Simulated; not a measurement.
## An inverse problem

Cell vectors (Å):

```
 4.2996  0.0000  0.0000
-2.1498  3.7236  0.0000
 0.0000  0.0000  5.0725
```

```csv
atom,a,b,c
Ba,0.0000,0.0000,0.0048
X,0.6667,0.3333,0.4690
Si,0.3333,0.6667,0.5444
H,0.6667,0.3333,0.1247
```

Computed with PBEsol, all-electron LAPW, scalar-relativistic. k mesh 6×6×4, strains of ±0.005, fixed occupations.

Elastic constants of a crystal by Kohn-Sham DFT: slopes of the stress over finite engineering strains of the given cell, Voigt indices, Cartesian axes as in the cell vectors.

| index | elastic (GPa) |
| --- | --- |
| 11 | 135.8 |
| 12 | 33.1 |
| 13 | 27.3 |
| 14 | 16.6 |
| 33 | 64.1 |
| 44 | 44.6 |

**Question.** All X atoms are one element. Which one was computed?

**Answer.** Al; the crystal is BaAlSiH (P3m1, a database entry that needn't be its stable phase).

Known limits: constants at zero field, no piezoelectric stiffening.

Time and hardware: the PBEsol elastic-constant run behind this (4 atoms in its input) took 12 min of wall time on 2 threads of Intel Xeon Platinum 8259CL (Skylake/Cascade Lake), with a peak memory of 0.7 GiB. The host was shared, and the program was a development build.
